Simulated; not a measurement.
# Ta2O5 (Pmmm): a series of runs

One crystal, Ta2O5, is run at these levels: PBE, BLYP; tasks: relaxation of cell and atoms, single point.

Everything below comes from runs of the program. Logs are shortened: lines on timing, memory, paths and dates and some standing lists are left out, and cuts for length are marked.

## Step 1: Starting point

It takes space group Pmmm (No. 47, orthorhombic). The conventional cell has a = 3.677 Å, b = 3.897 Å, c = 6.217 Å, α = 90.00°, β = 90.00°, γ = 90.00°. Ta (site symmetry mmm) has 6 O at 1.84 to 1.98 Å as nearest neighbours. Ta (site symmetry mmm) has 6 O at 1.95 to 2.16 Å as nearest neighbours. O (site symmetry mmm) is surrounded by 2 Ta at 1.95 Å. O (site symmetry mmm) has 2 Ta at 1.84 Å as nearest neighbours. O (site symmetry mmm) has 2 Ta at 1.95 Å as nearest neighbours. O (site symmetry mm2) is surrounded by 3 Ta at 1.98 to 2.16 Å and 1 O at 2.25 Å.

## Step 2: Relaxation of cell and atoms, PBE, target pressure 20 GPa, at which the enthalpy is minimised

Contents of input.yaml:

```yaml
crystal:
  lattice:
    - [3.677, 0.0, 0.0]
    - [0.0, 3.897, 0.0]
    - [0.0, 0.0, 6.217]
  atoms:
    - { symbol: Ta, position: [0.0, 0.0, 0.0] }
    - { symbol: Ta, position: [0.5, 0.0, 0.5] }
    - { symbol: O, position: [0.0, 0.5, 0.0] }
    - { symbol: O, position: [0.5, 0.0, 0.0] }
    - { symbol: O, position: [0.5, 0.5, 0.5] }
    - { symbol: O, position: [0.0, 0.0, 0.681] }
    - { symbol: O, position: [0.0, 0.0, 0.319] }
hamiltonian:
  xc: pbe
  pseudopotentials: { kind: paw }
kpoints:
  mp_grid: { grid: [5, 5, 4] }
scf:
  occupations: { method: fermi_dirac, width: 0.05 }
output:
  forces: true
  stress: true
  eigenvalues: true
relax:
  f_tol: 0.01
  max_steps: 40
  cell: { stress_tol: 0.05, p_target: 20.0 }
```

Potentials or basis: built-in PAW.

On the command line:

```bash
> dft run input.yaml --threads 4 --pin off --max-ram 11264MiB --backend cpu --events-out ev --progress --plain --runs-dir out
```

What it wrote:

```text
Warning: RAYON_NUM_THREADS=4 ignored (pool sized by the plan → 4); use --threads N
Engine: dft, aarch64-unknown-linux-gnu
Pseudopotentials: kind: paw
Pseudopotential: Ta, paw, valence charge 13, recommended cutoff 420 eV (normal), Ta.paw
Pseudopotential: O, paw, valence charge 6, recommended cutoff 420 eV (normal), O.paw
Functional definition: PBE
  parameter kappa = 0.804
  parameter beta = 0.06672455060314922
  exchange = pbe_x(kappa = kappa, mu = beta*pi^2/3)
  correlation = pbe_c(beta = beta)
Crystal: 7 atoms, lattice volume = 89.085 Å³
Basis set: ecut = 420 eV, 1749 PW (Γ), exchange–correlation on 50×54×90 points (8 copies of the dense FFT grid, shifted against one another)
Bands: 35, of which v1, the nominal top of the filled ones, is band 28 counted from 1 (27 counted from 0)
Symmetry: 8 space group operations
Space group: Pmmm (ITA 47), of the structure as read, at distance tolerance 4.5e-5 Å
k-points: 27 of 100
Non-local potential: Ta, projectors of the file, l = 0: 3, l = 1: 2, l = 2: 2, l = 3: 1
Non-local potential: O, projectors of the file, l = 0: 2, l = 1: 2, l = 2: 1
PAW form: soft (Blöchl's): semilocal exchange-correlation on the pseudo side does not see the compensation charge
PAW one-centre angular grid: Ta, 590 points (default); XC on 64 Gauss nodes
PAW one-centre angular grid: O, 110 points (default); XC on 64 Gauss nodes
Initial density: superposition of atomic densities (neutral atoms: chi_scale 0, normalization atom), corrected by the library's trained network
Initial wavefunctions: pseudopotential atomic-orbital guess
Functional: x = pbe(κ = 0.804, μ = 0.2195149727645171), c = pbe(β = 0.06672455060314922)
SCF iter   1: F=—  HF=-22706.742486 eV  |F-HF|=—  |Δ(HF+E_count)|=         —  Δρ=8.17e-3  dr2=7.26e-2  ethr=1.77e-3  ⟨swp⟩=5.9  Hψ=3934  notcnv=0  defer=1
preconditioner: auto → Resta (q_TF=auto, 2.525 Å⁻¹)  ε∞=6.2  [insulator: Δε(μ)=0.792 eV  Ē_g=10.893 eV  σ=0.050 eV  W_gap=1.00  n_scr=20 (ndim 8)  ℏωp=24.9 eV  f_vac=0.093  D(μ)=0.00/eV (n_scr^D=0)  ε∞_Penn≈6.2]
SCF iter   2: F=—  HF=-22706.729691 eV  |F-HF|=—  |Δ(HF+E_count)|=   1.28e-2  Δρ=4.08e-3  dr2=1.29e-2  ethr=1.30e-4  ⟨swp⟩=2.2  Hψ=1652  notcnv=0  defer=26
SCF iter   3: F=—  HF=-22706.728162 eV  |F-HF|=—  |Δ(HF+E_count)|=   1.53e-3  Δρ=2.01e-3  dr2=4.52e-3  ethr=2.30e-5  ⟨swp⟩=2.1  Hψ=1234  notcnv=0  defer=26
SCF iter   4: F=—  HF=-22706.727718 eV  |F-HF|=—  |Δ(HF+E_count)|=   4.44e-4  Δρ=4.70e-4  dr2=2.28e-4  ethr=8.06e-6  ⟨swp⟩=2.6  Hψ=1507  notcnv=0  defer=26
SCF iter   5: F=—  HF=-22706.727775 eV  |F-HF|=—  |Δ(HF+E_count)|=   5.74e-5  Δρ=4.07e-4  dr2=1.29e-4  ethr=4.07e-7  ⟨swp⟩=2.0  Hψ=1510  notcnv=0  defer=26
SCF iter   6: F=—  HF=-22706.727759 eV  |F-HF|=—  |Δ(HF+E_count)|=   1.61e-5  Δρ=9.43e-5  dr2=7.51e-6  ethr=2.30e-7  ⟨swp⟩=2.0  Hψ=1407  notcnv=0  defer=26
SCF iter   7: F=—  HF=-22706.727874 eV  |F-HF|=—  |Δ(HF+E_count)|=   1.14e-4  Δρ=7.01e-5  dr2=3.38e-6  ethr=1.34e-8  ⟨swp⟩=2.5  Hψ=1672  notcnv=0  defer=26
[... 92 lines left out ...]
Harris-Foulkes:  -22706.525641 eV  (|F-HF|=1.82e-11)
Internal energy: -22706.525513 eV  (E = F + TS)
E sigma→0 (E₀):  -22706.525577 eV
Entropy (-TS):   -0.000128 eV (-0.018 meV/atom)
Fermi energy:    9.933871 eV
--- Per-component energies (eV) ---
  E_band       = -445.345393
  E_kinetic    = 1612.023931
  E_local      = -3680.068288  (includes V_loc(G=0)·N_el)
  E_nonlocal   = 270.255212
  E_hartree    = 1318.889590
  E_xc         = -805.220593
  E_vxc        = -877.772288  (∫ρ·V_xc dr)
  E_paw        = -17586.429916  (= ΣΔE_a)
  E_vpaw       = -407.575972  (= ΣTr[D̂ρ^β])
  E_aug_tail   = 0.012839  (compensation charges beyond the density's cutoff)
  E_ewald      = -3835.988288
  E_smearing   = -0.000128  (= −TS)
  E_closure    = -0.000000  (closes the sum)
  Σ components = -22706.525641   (vs F -22706.525641, Δ=0.00e0)
--- Forces (eV/Å), atoms counted from 1 ---
  atom   1  Ta     0.00000000     0.00000000     0.00000000
  atom   2  Ta     0.00000000     0.00000000     0.00000000
  atom   3  O      0.00000000     0.00000000     0.00000000
  atom   4  O      0.00000000     0.00000000     0.00000000
  atom   5  O     -0.00000000    -0.00000000     0.00000000
  atom   6  O      0.00000000     0.00000000    -0.00390149
  atom   7  O      0.00000000    -0.00000000     0.00390149
  max |Σ_I F_I| component: 8.67e-19 eV/Å
--- Stress (GPa, compression-positive) ---
       20.015925      -0.000000       0.000000
       -0.000000      20.001142       0.000000
        0.000000       0.000000      19.996601
  P = ⅓ Tr σ = 20.0046 GPa (200.046 kbar)
--- Band table (eV; the first three rows and the last of 27) ---
  k-point 0: bands = ["-60.1184", "-57.5290", "-26.7387", "-26.5113", "-26.3442", "-24.5167", "-24.3564", "-24.1084", "-9.8175", "-9.2894", "-9.0699", "-7.5666", "-7.4689", "2.4245", "3.5015", "5.7142", "5.7695", "5.9541", "6.3265", "6.7285", "6.9937", "7.2699", "7.5595", "7.9040", "8.1317", "8.8247", "8.9950", "9.0214", "10.3288", "10.7229", "11.1327", "12.0888", "12.2658", "13.4838", "15.1122"]
  k-point 1: bands = ["-60.1184", "-57.5290", "-26.7372", "-26.5113", "-26.3441", "-24.5169", "-24.3594", "-24.1084", "-9.6972", "-9.2993", "-9.0056", "-7.7788", "-7.5273", "2.9745", "3.6022", "5.5669", "5.8243", "5.8676", "6.3839", "6.5421", "7.0774", "7.2317", "7.5105", "7.5778", "7.8477", "8.4094", "8.9838", "9.0198", "10.7313", "10.7641", "11.2714", "12.2521", "12.4385", "13.2934", "15.6852"]
  k-point 2: bands = ["-60.1184", "-57.5290", "-26.7357", "-26.5112", "-26.3440", "-24.5170", "-24.3625", "-24.1084", "-9.5637", "-9.3176", "-8.8656", "-8.1197", "-7.5329", "3.7191", "3.7208", "5.3976", "5.8022", "6.0515", "6.3923", "6.4174", "6.4202", "7.1836", "7.1961", "7.4408", "7.8059", "8.2948", "8.9739", "9.0184", "10.7398", "11.2038", "11.4341", "12.2383", "12.8140", "13.0800", "16.1472"]
  k-point 26: bands = ["-60.1157", "-57.5267", "-26.7113", "-26.6323", "-26.4695", "-24.7721", "-24.3366", "-24.2362", "-8.4709", "-8.2526", "-7.8515", "-7.0044", "-6.0306", "2.3942", "2.7456", "2.8766", "3.4821", "3.9830", "4.3410", "5.0690", "5.0839", "5.3284", "6.1476", "6.2982", "6.4294", "7.3524", "8.6683", "9.5529", "10.9779", "13.2783", "13.5388", "14.0925", "15.3747", "15.9216", "17.2277"]
--- Relaxed structure (6 steps of the walk, 6 accepted, 2 SCFs on fresh bases) ---
  F+E_penalty+E_count = -22706.52564132 eV   max|allowed force component| = 3.901e-3 eV/Å   (the final SCF, on the basis selected at the relaxed cell)
  cell:  # Å, volume = 85.9419 Å³
    - [3.6350447969072843, -6.738885507973436e-34, -5.153500976509722e-34]
    - [-7.142082356424389e-34, 3.807111051011773, -8.045345713266297e-33]
    - [2.0102311699550648e-34, -1.2834979291602917e-32, 6.210113152631802]
  atoms:
    - { symbol: Ta, position: [-2.5088850322730973e-34, 0.0, 3.9861289918812786e-20] }
    - { symbol: Ta, position: [0.5, -3.4211388289180104e-49, 0.5] }
    - { symbol: O, position: [-1.2757784184868338e-36, 0.5, 3.9861289918812835e-20] }
    - { symbol: O, position: [0.5, -1.0556673784669245e-50, 3.9861289918812666e-20] }
    - { symbol: O, position: [0.5, 0.5, 0.5] }
    - { symbol: O, position: [1.2936272139054222e-34, 0.0, 0.6780706229561487] }
    - { symbol: O, position: [4.4362235035021856e-34, 1.7105694144590052e-49, 0.3219293770438513] }
```

Run time: 13 s. Hardware: 4 threads of Arm Neoverse V1, shared host; peak memory 0.43 GiB.

Results:

| Quantity | Value |
| --- | --- |
| Free energy | -22706.5256 eV |
| Relaxed volume | 12.28 Å³/atom |
| Relaxed cell | a = 3.635 Å, b = 3.807 Å, c = 6.210 Å, α = 90.00°, β = 90.00°, γ = 90.00° |
| Space group after relaxing (to 0.05 Å) | Pmmm (No. 47) |
| Energy change on relaxing (the enthalpy is what falls) | +28.9 meV/atom |
| Ionic steps | 8 |
| Pressure after relaxing | 20.0 GPa |
| Largest force after relaxing | 0.004 eV/Å |
| Band gap on the k mesh | 0.70 eV, indirect (least direct gap 0.89 eV) |

Forces on the atoms (eV/Å):
```
Ta   0.000  0.000  0.000
Ta   0.000  0.000  0.000
O    0.000  0.000  0.000
O    0.000  0.000  0.000
O    0.000  0.000  0.000
O    0.000  0.000 -0.004
O    0.000  0.000  0.004
```

Step by step:
```tsv
step	energy change (eV)	largest force (eV/Å)	volume (Å³)
1	0.0000	0.8532	89.09
2	0.3894	0.3544	84.53
3	0.1846	0.1092	86.00
4	0.1832	0.0319	86.01
5	0.1832	0.0011	86.01
6	0.1934	0.0009	86.01
7	0.2018	0.0038	85.94
8	0.2022	0.0039	85.94
```

Final structure:
```xyz
7
Lattice="3.6350 0.0000 0.0000 0.0000 3.8071 0.0000 0.0000 0.0000 6.2101" Properties=species:S:1:pos:R:3 pbc="T T T"
Ta    0.0000    0.0000    0.0000
Ta    1.8175    0.0000    3.1051
O     0.0000    1.9036    0.0000
O     1.8175    0.0000    0.0000
O     1.8175    1.9036    3.1051
O     0.0000    0.0000    4.2109
O     0.0000    0.0000    1.9992
```

Levels at points of the mesh, in eV from the valence-band top:
```
            k point  band 24  band 25  band 26  band 27  band 28  band 29  band 30  band 31  band 32  band 33
 (0.00, 0.00, 0.00)    -1.65    -1.42    -0.73    -0.56    -0.53     0.78     1.17     1.58     2.54     2.71
(0.00, 0.00, -0.50)    -2.11    -1.75    -1.26    -0.58    -0.53     1.19     1.65     1.88     2.69     3.26
```

Caveat: odd divisions of the mesh miss points on the zone boundary, where band edges often lie, so the gap on the mesh can be too wide; the plane-wave basis is chosen anew once the cell has moved, so the energies of steps on either side of that aren't comparable; the pressure holds a Pulay correction of +0.7 GPa for the finite cutoff; spin-orbit coupling is left out, which moves the levels of the heavy elements.

## Step 3: Relaxation of cell and atoms, BLYP

input.yaml, as its differences from that of step 2:

```diff
@@ -14,6 +14,6 @@
 hamiltonian:
-  xc: pbe
+  xc: blyp
   pseudopotentials: { kind: paw }
 kpoints:
-  mp_grid: { grid: [5, 5, 4] }
+  mp_grid: { grid: [7, 7, 5] }
 scf:
@@ -27,2 +27,2 @@
   max_steps: 40
-  cell: { stress_tol: 0.05, p_target: 20.0 }
+  cell: { stress_tol: 0.05 }
```

Potentials or basis: built-in PAW.

On the command line:

```bash
> dft run input.yaml --threads 4 --pin off --max-ram 11264MiB --backend cpu --events-out ev --progress --plain --runs-dir out
```

It took 27 s on 4 threads of Arm Neoverse V1, shared host; peak memory 0.48 GiB.

The run converged. Its results:

* Free energy: -22765.5976 eV
* Relaxed volume: 13.69 Å³/atom
* Relaxed cell: a = 3.711 Å, b = 3.908 Å, c = 6.609 Å, α = 90.00°, β = 90.00°, γ = 90.00°
* Space group after relaxing (to 0.05 Å): Pmmm (No. 47)
* Energy gained by relaxing: 57.3 meV/atom
* Ionic steps: 9
* Pressure after relaxing: 0.0 GPa
* Band gap on the k mesh: 0.43 eV, indirect (least direct gap 0.65 eV)

The path:
```
step  energy change (eV)  largest force (eV/Å)  volume (Å³)
   1              0.0000                0.8326        89.09
   2             -0.3246                0.6128        95.30
   3             -0.3421                0.1477        95.27
   4             -0.3462                0.0176        95.26
   5             -0.3461                0.0023        95.29
   6             -0.3985                0.0014        95.29
   7             -0.3986                0.0016        95.73
   8             -0.3982                0.0004        95.84
   9             -0.4009                0.0005        95.84
```

Final structure:
```
CELL_PARAMETERS angstrom
3.71091 0.00000 0.00000
0.00000 3.90784 0.00000
0.00000 0.00000 6.60866
ATOMIC_POSITIONS crystal
Ta 0.00000 0.00000 0.00000
Ta 0.50000 0.00000 0.50000
O 0.00000 0.50000 0.00000
O 0.50000 0.00000 0.00000
O 0.50000 0.50000 0.50000
O 0.00000 0.00000 0.68016
O 0.00000 0.00000 0.31984
```

Levels at points of the mesh, in eV from the valence-band top:
```csv
k point,band 25,band 26,band 27,band 28,band 29,band 30,band 31,band 32
"(0.00, 0.00, 0.00)",-1.57,-0.94,-0.84,-0.61,0.44,0.95,1.23,2.14
```

Caveat: odd divisions of the mesh miss points on the zone boundary, where band edges often lie, so the gap on the mesh can be too wide; the plane-wave basis is chosen anew once the cell has moved, so the energies of steps on either side of that aren't comparable; the pressure holds a Pulay correction of +0.8 GPa for the finite cutoff; spin-orbit coupling is left out, which moves the levels of the heavy elements; the PAW data sets come from PBE, with cores solved anew for the run's functional, which leaves a small shift of forces and pressure. BLYP gives volumes clearly too large for solids.

## Step 4: Single point, PBE

input.yaml, as its differences from that of step 3:

```diff
@@ -14,3 +14,3 @@
 hamiltonian:
-  xc: blyp
+  xc: pbe
   pseudopotentials: { kind: paw }
@@ -19,3 +19,3 @@
 scf:
-  occupations: { method: fermi_dirac, width: 0.05 }
+  occupations: { method: gaussian, width: 0.012 }
 output:
@@ -24,5 +24,5 @@
   eigenvalues: true
-relax:
-  f_tol: 0.01
-  max_steps: 40
-  cell: { stress_tol: 0.05 }
+  write_density: true
+  write_potential: true
+  elf: true
+  volumetric_format: npy
```

On the command line:

```bash
> dft run input.yaml --threads 4 --pin off --max-ram 11264MiB --backend cpu --events-out ev --progress --plain --runs-dir out
```

Run time: 3.6 s. Hardware: 4 threads of Arm Neoverse V1, shared host; peak memory 0.45 GiB.

Results (log left out):

```
Free energy            : -22706.7352 eV
Pressure               : 8.6 GPa
Largest force          : 0.855 eV/Å
Band gap on the k mesh : 0.35 eV, indirect (least direct gap 0.53 eV)
```

Forces in eV/Å, atoms in the order of the input:
```
Ta   0.000  0.000  0.000
Ta   0.000  0.000  0.000
O    0.000  0.000  0.000
O    0.000  0.000  0.000
O    0.000  0.000  0.000
O    0.000  0.000 -0.855
O    0.000  0.000  0.855
```

Stress tensor (GPa, compression positive):
```
 9.19  0.00  0.00
 0.00 -0.84  0.00
 0.00  0.00 17.32
```

Levels at points of the mesh, in eV from the valence-band top:
```csv
k point,band 26,band 27,band 28,band 29,band 30,band 31
"(0.00, 0.00, 0.00)",-0.83,-0.75,-0.55,0.44,0.86,1.22
```

Caveat: odd divisions of the mesh miss points on the zone boundary, where band edges often lie, so the gap on the mesh can be too wide; the pressure holds a Pulay correction of +0.7 GPa for the finite cutoff; spin-orbit coupling is left out, which moves the levels of the heavy elements. A k mesh can miss the band edges.

## Step 5: Summary

| task | level | cell | k mesh | smearing | target pressure (GPa) | gap on the mesh (eV) | pressure (GPa) |
| --- | --- | --- | --- | --- | --- | --- | --- |
| relaxation of cell and atoms | PBE | relaxed to 20 GPa | 5 × 5 × 4 | fermi-dirac 0.05 eV | 20 | 0.70 | 20.0 |
| relaxation of cell and atoms | BLYP | relaxed | 7 × 7 × 5 | fermi-dirac 0.05 eV | - | 0.43 | 0.0 |
| single point | PBE | as given | 7 × 7 × 5 | gaussian 0.012 eV | - | 0.35 | 8.6 |

Alike in all rows: potentials or basis built-in PAW; no spin polarisation; cutoff (eV) 420.

Caveats: odd divisions of the mesh miss points on the zone boundary, where band edges often lie, so the gap on the mesh can be too wide; spin-orbit coupling is left out, which moves the levels of the heavy elements; the plane-wave basis is chosen anew once the cell has moved, so the energies of steps on either side of that aren't comparable (some runs); the PAW data sets come from PBE, with cores solved anew for the run's functional, which leaves a small shift of forces and pressure (some runs).

Total energies depend on the potentials used, so only differences within one code and one set of settings carry meaning.
